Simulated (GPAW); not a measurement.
Runs of GPAW 26.7.0 on Sn. It takes space group Fd-3m (No. 227, cubic). Conventional cell: a = 6.467 Å, b = 6.467 Å, c = 6.467 Å, α = 90.00°, β = 90.00°, γ = 90.00°. Sn (site symmetry -43m) has 4 Sn at 2.80 Å as nearest neighbours. This isn't the form of Sn at room conditions, which is tetragonal (white tin).

```tsv
task	level	potentials or basis	spin	cell	k mesh	cutoff (eV)	kernel	eta	response ecut	scissors	maxiter	other keys	mesh quality	gap on the mesh (eV)	pressure (GPa)	relaxed volume (Å³/atom)
optical spectrum	LDA	the program's PAW data sets (release 1.2.1) made for this functional, pw	off	as given	6 × 6 × 6	450	ALDA	0.1 eV	40 eV	0 eV	150	-	not flagged	none	-	-
band structure	r2SCAN	GPAW PAW data sets (gpaw-data 1.2.1), pw	SOC, no magnetisation	as given	5 × 5 × 5	600	-	-	-	-	150	-	not flagged	-	(b)	-
relaxation of cell and atoms	revPBE	the program's PAW data sets (release 1.2.1) made for this functional, pw	off	relaxed	7 × 7 × 7	600	-	-	-	-	150	-	not flagged	none	0.0	37.57
single point	LDA	the program's PAW data sets (release 1.2.1) made for this functional, pw	off	as given	6 × 6 × 6	450	-	-	-	-	80	-	not flagged	none	(a)	-
band structure	BLYP	PAW data sets generated in the run's folder for this functional, pw	off	as given	7 × 7 × 7	600	-	-	-	-	150	-	not flagged	-	6.1	-
energy-loss spectrum	LDA	the program's PAW data sets (release 1.2.1) made for this functional, pw	off	as given	6 × 6 × 6	450	RPA	0.05 eV	150 eV	-	60	several, not listed	coarse	none	-	-
band structure	r2SCAN	GPAW PAW data sets (gpaw-data 1.2.1), pw	off	as given	7 × 7 × 7	600	-	-	-	-	150	-	not flagged	-	2.1	-
relaxation of cell and atoms	BLYP	PAW data sets generated in the run's folder for this functional, pw	off	relaxed	7 × 7 × 7	600	-	-	-	-	150	-	not flagged	none	0.1	39.16
```

Alike in all rows: smearing fermi-dirac 0.05 eV.

Estimate the missing entries.

(a) -1.6; (b) 2.2.

Caveats: some runs use coarse meshes; the PAW data sets were made with another functional, which shifts forces and pressure a little (some runs); the real-space grid changes only in steps as the cell moves (some runs); spin-orbit coupling is left out, which moves the levels of the heavy elements (some runs); the intraband term hangs on this k mesh (some runs); the long-wavelength limit can be off by a per cent or two (some runs); these spectra lack excitons (some runs); spin-orbit coupling was added after a scalar SCF, so levels and gaps hold it while energy, forces, pressure and moments don't (some runs).

A k mesh can miss the band edges, and rows without SOC leave out spin-orbit coupling on Sn.

A gap of «none» marks a metal or a gap under the smearing width.

Runs at the PBE level aren't shown here.

Timing: 8 timed runs behind this (inputs of 2 atoms) took 8.5 s to 5.2 min of wall time each (median 74 s), on one thread of Arm Neoverse V2 or Intel Xeon Platinum 8488C (Sapphire Rapids). For example: LDA single point, 8.5 s; BLYP band structure, 63 s; BLYP cell relaxation, 69 s; revPBE cell relaxation, 78 s; r2SCAN band structure (2 runs), 3.5 to 4.8 min each. The times give a sense of scale, and aren't a controlled comparison. The hosts were shared with other jobs.
